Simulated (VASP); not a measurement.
Crystal: SrCu2As2.

```
Sr As Cu
1.0
    -2.09277    2.09277    5.41093
     2.09277   -2.09277    5.41093
     2.09277    2.09277   -5.41093
Sr As Cu
1 2 2
Cartesian
  0.0000 0.0000 0.0000
  0.0000 0.0000 4.0070
  0.0000 0.0000 6.8149
  0.0000 2.0928 2.7055
  2.0928 0.0000 2.7055
```

The cell is a database's computed one.

| Item | Value |
| --- | --- |
| Program | VASP 6.6.1 |
| Task | relaxation of cell and atoms |
| Functional | revPBE |
| Dispersion | D3 |
| Potentials or basis | VASP PAW PBE potentials, release 64 (Sr_sv, As, Cu) |
| Cutoff | 600 eV |
| k mesh | 7 × 7 × 7 |
| Occupations | fermi-dirac, width 0.05 eV |
| Spin | no spin polarisation |

At the start: pressure 0.0 GPa; volume 18.96 Å³/atom.

Q: How do energy, volume and symmetry change on relaxing?

A: Over 10 steps the energy falls by 4.0 meV/atom and the volume is 18.78 Å³/atom (-0.9 %); space group I4/mmm (No. 139, to 0.05 Å).

Step by step:
```tsv
step	energy change (eV)	largest force (eV/Å)	pressure (GPa)	volume (Å³)
1	0.0000	0.3698	0.04	94.79
2	-0.0119	0.2035	-0.38	94.85
3	-0.0175	0.0117	-0.77	94.92
4	-0.0196	0.0339	0.28	93.39
5	-0.0200	0.0259	-0.01	93.86
6	-0.0200	0.0261	-0.01	93.88
7	-0.0200	0.0257	-0.01	93.91
8	-0.0193	0.0181	-0.37	94.42
9	-0.0200	0.0258	-0.09	93.93
10	-0.0201	0.0036	-0.03	93.91
```

Final structure:
```
Sr As Cu
1.0
    -2.07514    2.07514    5.45194
     2.07514   -2.07514    5.45194
     2.07514    2.07514   -5.45194
Sr As Cu
1 2 2
Direct
  0.00000 0.00000 0.00000
  0.37431 0.37431 0.00000
  0.62569 0.62569 0.00000
  0.75000 0.25000 0.50000
  0.25000 0.75000 0.50000
```

Caveat: the PAW data sets were made with another functional, which shifts forces and pressure a little; pairwise dispersion overbinds metals, which lowers pressure and volume.

Cost: the revPBE+D3 cell relaxation behind this (5 atoms in its input) took 15 min of wall time on one MPI rank of Intel Xeon 6975P-C (Granite Rapids). The command was `mpirun -np 1 vasp_std > vasp.out`. The host was shared with other jobs.
